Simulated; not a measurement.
ZrO2: relaxation of cell and atoms with PBE+D3(BJ)

ZrO2:

```
CELL_PARAMETERS angstrom
5.26000 0.00000 0.00000
0.00000 5.06800 0.00000
0.00000 0.00000 5.07700
ATOMIC_POSITIONS crystal
Zr 0.53000 0.73300 0.25000
Zr 0.47000 0.26700 0.75000
Zr 0.03000 0.26700 0.25000
Zr 0.97000 0.73300 0.75000
O 0.72900 0.46300 0.50000
O 0.27100 0.53700 0.00000
O 0.22900 0.53700 0.50000
O 0.77100 0.46300 0.00000
O 0.86100 0.93200 0.39400
O 0.13900 0.06800 0.89400
O 0.36100 0.06800 0.39400
O 0.63900 0.93200 0.89400
```

Measurements of this composition are mostly on another form, of space group No. 14.

```json
{"Program": "unnamed code", "Task": "relaxation of cell and atoms", "Functional": "PBE", "Dispersion": "D3(BJ)", "Potentials or basis": "built-in PAW", "Cutoff": "420 eV (not typed: the program's choice for these potentials)", "k mesh": "5 × 5 × 5", "Occupations": "fermi-dirac, width 0.05 eV", "Spin": "no spin polarisation"}
```

| Quantity | Value |
| --- | --- |
| Relaxed volume | 11.38 Å³/atom |
| Relaxed cell | a = 5.286 Å, b = 5.070 Å, c = 5.095 Å, α = 90.00°, β = 90.00°, γ = 90.00° |
| Space group after relaxing (to 0.05 Å) | Pca2_1 (No. 29) |
| Energy gained by relaxing | 2.3 meV/atom |
| Ionic steps | 9 |
| Pressure after relaxing | 0.0 GPa |
| Band gap on the k mesh | 3.90 eV, indirect (least direct gap 4.06 eV) |

The path:
```tsv
step	energy change (eV)	largest force (eV/Å)	volume (Å³)
1	0.0000	0.2383	135.34
2	-0.0147	0.1013	136.94
3	-0.0186	0.0707	136.78
4	-0.0202	0.0981	136.50
5	-0.0223	0.0213	136.41
6	-0.0222	0.0021	136.47
7	-0.0273	0.0022	136.47
8	-0.0271	0.0006	136.52
9	-0.0273	0.0006	136.52
```

Final structure:
```cif
data_structure
_symmetry_space_group_name_H-M 'P 1'
_symmetry_Int_Tables_number 1
_cell_length_a 5.2855
_cell_length_b 5.0698
_cell_length_c 5.0947
_cell_angle_alpha 90.000
_cell_angle_beta 90.000
_cell_angle_gamma 90.000
_cell_volume 136.52
loop_
_atom_site_label
_atom_site_type_symbol
_atom_site_fract_x
_atom_site_fract_y
_atom_site_fract_z
_atom_site_occupancy
Zr1 Zr 0.53108 0.73318 0.25248 1
Zr2 Zr 0.46892 0.26682 0.75248 1
Zr3 Zr 0.03108 0.26682 0.25248 1
Zr4 Zr 0.96892 0.73318 0.75248 1
O1 O 0.73080 0.46198 0.50032 1
O2 O 0.26920 0.53802 0.00032 1
O3 O 0.23080 0.53802 0.50032 1
O4 O 0.76920 0.46198 0.00032 1
O5 O 0.86728 0.93060 0.39120 1
O6 O 0.13272 0.06940 0.89120 1
O7 O 0.36728 0.06940 0.39120 1
O8 O 0.63272 0.93060 0.89120 1
```

Levels at points of the mesh, in eV from the valence-band top:
| k point | band 44 | band 45 | band 46 | band 47 | band 48 | band 49 | band 50 | band 51 | band 52 | band 53 |
| --- | --- | --- | --- | --- | --- | --- | --- | --- | --- | --- |
| (0.00, 0.00, 0.00) | -0.92 | -0.76 | -0.25 | -0.12 | 0.00 | 4.41 | 4.43 | 4.62 | 4.93 | 4.96 |

Run time: 54 s on 4 threads of Arm Neoverse V2, with other jobs on the host, peak memory 0.56 GiB.

Caveat: odd divisions of the mesh miss points on the zone boundary, where band edges often lie, so the gap on the mesh can be too wide; the plane-wave basis is chosen anew once the cell has moved, so the energies of steps on either side of that aren't comparable; the pressure holds a Pulay correction of +0.7 GPa for the finite cutoff. A hybrid or GW would open this gap; PBE tends to underestimate it.
